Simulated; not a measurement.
A plane-wave DFT run (scalar-relativistic PAW potentials unless the input names others): input and command.

```yaml
crystal:
  lattice:
    - [3.2711218024, 0.0, 0.0]
    - [0.0, 3.2711218024, 0.0]
    - [0.0, 0.0, 3.2711218024]
  atoms:
    - { symbol: Zr, position: [0.5, 0.5, 0.5] }
    - { symbol: Ir, position: [0.0, 0.0, 0.0] }
basis:
  ecutwfc: 420
kpoints:
  mp_grid: { grid: [12, 12, 12] }
hamiltonian:
  xc: pbe
scf:
  occupations: { method: fermi_dirac, width: 0.025 }
  initial_density: { chi_scale: 0.3 }
output:
  forces: true
  eigenvalues: true
  stress: true
```

```bash
dft run input.yaml --threads 1 --pin off --max-ram 2560MiB --backend cpu --events-out ev --progress --plain --runs-dir out
```

Abridged log:
```
Basis set: ecut = 420 eV, 691 PW (Γ), exchange–correlation on 48×48×48 points (8 copies of the dense FFT grid, shifted against one another)
Bands: 19, of which v1, the nominal top of the filled ones, is band 15 counted from 1 (14 counted from 0)
Symmetry: 48 space group operations
k-points: 84 of 1728
SCF iter   1: F=—  HF=-16136.027037 eV  |F-HF|=—  |Δ(HF+E_count)|=         —  Δρ=4.15e-1  dr2=1.27e2  ethr=3.10e-3  ⟨swp⟩=4.3  Hψ=6430  notcnv=0
SCF iter   2: F=—  HF=-16128.733329 eV  |F-HF|=—  |Δ(HF+E_count)|=    7.29e0  Δρ=3.10e-1  dr2=7.23e1  ethr=3.10e-3  ⟨swp⟩=2.0  Hψ=3673  notcnv=0  defer=27
SCF iter   3: F=—  HF=-16121.008632 eV  |F-HF|=—  |Δ(HF+E_count)|=    7.72e0  Δρ=6.42e-2  dr2=1.03e0  ethr=3.10e-3  ⟨swp⟩=3.5  Hψ=4453  notcnv=0  defer=29
SCF iter   4: F=—  HF=-16120.770417 eV  |F-HF|=—  |Δ(HF+E_count)|=   2.38e-1  Δρ=2.78e-2  dr2=2.71e-1  ethr=3.10e-3  ⟨swp⟩=2.3  Hψ=3598  notcnv=0  defer=13
SCF iter   5: F=—  HF=-16120.692627 eV  |F-HF|=—  |Δ(HF+E_count)|=   7.78e-2  Δρ=3.55e-3  dr2=6.48e-3  ethr=9.33e-4  ⟨swp⟩=2.2  Hψ=2838  notcnv=0  defer=12
SCF iter   6: F=—  HF=-16120.692005 eV  |F-HF|=—  |Δ(HF+E_count)|=   6.22e-4  Δρ=7.36e-4  dr2=3.41e-4  ethr=2.23e-5  ⟨swp⟩=2.4  Hψ=2562  notcnv=0  defer=13
SCF iter   7: F=—  HF=-16120.691959 eV  |F-HF|=—  |Δ(HF+E_count)|=   4.56e-5  Δρ=5.10e-5  dr2=3.79e-7  ethr=1.17e-6  ⟨swp⟩=1.6  Hψ=1746  notcnv=0  defer=13
SCF iter   8: F=—  HF=-16120.691955 eV  |F-HF|=—  |Δ(HF+E_count)|=   4.45e-6  Δρ=2.20e-5  dr2=1.88e-7  ethr=3.45e-10  ⟨swp⟩=6.5  Hψ=7794  notcnv=0
SCF iter   9: F=-16120.691955 eV  HF=-16120.691955 eV  |F-HF|=7.11e-10  |Δ(HF+E_count)|=   3.50e-8  Δρ=1.16e-6  dr2=8.22e-10  ethr=3.45e-10  ⟨swp⟩=4.0  Hψ=5121  notcnv=0
SCF 1 converged in 9 iterations: F = -16120.691955 eV  dr2 = 8.22e-10
SCF converged after 9 iterations
Free energy (F): -16120.691955 eV
Harris-Foulkes:  -16120.691955 eV  (|F-HF|=7.11e-10)
Internal energy: -16120.687647 eV  (E = F + TS)
E sigma→0 (E₀):  -16120.689801 eV
Entropy (-TS):   -0.004307 eV (-2.154 meV/atom)
Fermi energy:    20.093080 eV
--- Forces (eV/Å), atoms counted from 1 ---
  atom   1  Zr     0.00000000     0.00000000     0.00000000
  atom   2  Ir     0.00000000     0.00000000     0.00000000
--- Stress (GPa, compression-positive) ---
        6.146946       0.000000       0.000000
        0.000000       6.146946       0.000000
        0.000000       0.000000       6.146946
  P = ⅓ Tr σ = 6.1469 GPa (61.469 kbar)
```

Apart from outputs and empty bands, the input differs from a reference run on usual settings in scf.occupations.method: "gaussian" → "fermi_dirac"; scf.occupations.width: 0.1 → 0.025; scf.initial_density.chi_scale: not typed → 0.3. The reference, at the same geometry (not necessarily relaxed), gave pressure 6.19 GPa, largest force 0.000 eV/Å, no gap on the mesh. This run converged in 9 SCF iterations (reference: 6) with an energy at zero smearing 0.05 meV/atom above the reference's, pressure 6.15 GPa, largest force 0.000 eV/Å, no gap on the mesh.

The run took 3.2 s on 1 thread of Arm Neoverse V2, with other jobs on the host, peak memory 0.32 GiB.